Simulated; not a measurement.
# SnO2: Lu on a Sn site

Level of theory: PBEsol, collinear spin where a state has unpaired electrons to hold, scalar-relativistic; plane waves to 420 eV (PAW set soft_2), k-mesh 3×3×3.

The relaxed host crystal (Kohn–Sham gap 0.92 eV over the whole zone):

```
Sn O
1.0
     4.76844    0.00000    0.00000
     0.00000    4.76844    0.00000
     0.00000    0.00000    3.21240
Sn O
2 4
Direct
  0.50000 0.50000 0.50000
  0.00000 0.00000 0.00000
  0.19375 0.80625 0.50000
  0.80625 0.19375 0.50000
  0.30625 0.30625 0.00000
  0.69375 0.69375 0.00000
```

Supercell of 24 atoms, rows of the matrix [[-1,1,0],[-1,-1,0],[1,0,2]] times the cell vectors; Lu on a Sn site at (0.500, 0.500, 0.500) in fractions of the cell above. Atoms are relaxed at the host's cell; charged cells sit in a uniform background. The cell loses 1 of its 8 Sn, so this is a heavily doped crystal.

Distances from the Lu atom (Å), by shell of the perfect crystal:

```
shell  perfect crystal             charge 0            charge -1
  6 O             2.07  2.15 (2.11 to 2.16)  2.15 (2.11 to 2.17)
```

```
charge  moment of the cell (μB)  moment on Lu (μB)  4f electrons on Lu  gap of the cell on the mesh (eV)                                carriers
     0                     0.20               0.05                13.9                              0.00  in a band of the host or near its edge
    -1                     0.00               0.00                   –                              1.34                       none in the bands
```

On this mesh the host's own supercell has a gap of 0.92 eV.

At charge 0 a carrier lies in a band of the host or at its edge (levels aligned by the semicore states), so it isn't shown to be bound to the defect (semilocal functionals spread carriers too far and can miss a bound one), and no level is taken from that state.

No formation energy is given, since the neutral cell holds a carrier in a band.

Caveats: semilocal functionals make gaps too small, which shifts levels too; small supercell, so energies and levels can be off by tenths of an eV; the atoms kept the symmetry of the start, so a distorted state could lie lower.

Timing: 6 of the runs behind this took 2.2 to 70 s of wall time each (median 14 s), on 8 threads of Arm Neoverse V1. For example: PBEsol single point (24 atoms), 2.2 s; PBEsol cell relaxation (6 atoms), 5.2 s; PBEsol phonon run, 29 s; PBEsol relaxation (2 runs, 24 atoms), 22 to 70 s each. Launch command: `dft run input.yaml --threads 8 --pin off --max-ram 16384MiB --backend cpu --events-out ev --progress --plain --runs-dir out`. Each time covers all that its run computed. The machines were shared, so the times are rough. The program was a development build.
